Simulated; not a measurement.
Wanted: the native input for a run.

* Task: band structure
* Functional: LDA
* Potentials or basis: all-electron LAPW, scalar-relativistic
* Cutoff: 257 eV (chosen from the basis error)
* Basis error allowed: 0.002 eV/atom
* k mesh: 10 × 10 × 10
* Occupations: fermi-dirac, width 0.05 eV
* Spin: no spin polarisation

The system is TaMoW.

```
W Ta Mo
1.0
     0.00000    2.28605    6.74685
     1.60195    0.00000    6.74685
     1.60195    2.28605    0.00000
W Ta Mo
1 1 1
Direct
  0.33609 0.33609 0.66391
  0.66631 0.66631 0.33369
  0.99760 0.99760 0.00240
```

The cell comes from a database or a generator and needn't be the stable form of this composition.

One way to write it, as run:

input.yaml

```yaml
crystal:
  lattice:
    - [0.0, 2.28605429, 6.74685179]
    - [1.60194805, 0.0, 6.74685179]
    - [1.60194805, 2.28605429, 0.0]
  atoms:
    - { symbol: W, position: [0.33609378, 0.33609378, 0.66390622] }
    - { symbol: Ta, position: [0.66630794, 0.66630794, 0.33369206] }
    - { symbol: Mo, position: [0.99759927, 0.99759927, 0.00240073] }
kpoints:
  mp_grid: { grid: [10, 10, 10] }
  band_path:
    path:
      - [0.0, 0.0, 0.0]
      - [0.5, 0.0, 0.5]
      - [1.0, 0.5, 0.5]
      - [0.5, 0.5, 0.0]
      - [0.0, 0.0, 0.0]
      - [0.0, 0.3868559603, 0.3868559603]
      - [0.5, 0.1413320565, 0.6413320565]
      - [0.5, 0.0, 0.5]
    npoints: 12
scf:
  occupations: { method: fermi_dirac, width: 0.05 }
hamiltonian:
  xc: lda
  pseudopotentials: { kind: all_electron, lapw: { basis_error: 0.002 } }
output:
  forces: true
  stress: true
  eigenvalues: true
```

Potentials or basis: all-electron LAPW, scalar-relativistic.

Launch:

```sh
$ dft run input.yaml --threads 2 --pin off --max-ram 8192MiB --backend cpu --events-out ev --progress --plain --runs-dir out
```

It gave:

```json
{
  "Pressure": "-11.1 GPa",
  "Largest force": "0.037 eV/Å",
  "Band gap along the path": "none (metal or under the smearing width)"
}
```

Caveat: spin-orbit coupling is left out, which moves the levels of the heavy elements.

Wall time 3.2 min on 2 threads of Arm Neoverse V1, on a shared host, peak memory 1.2 GiB.
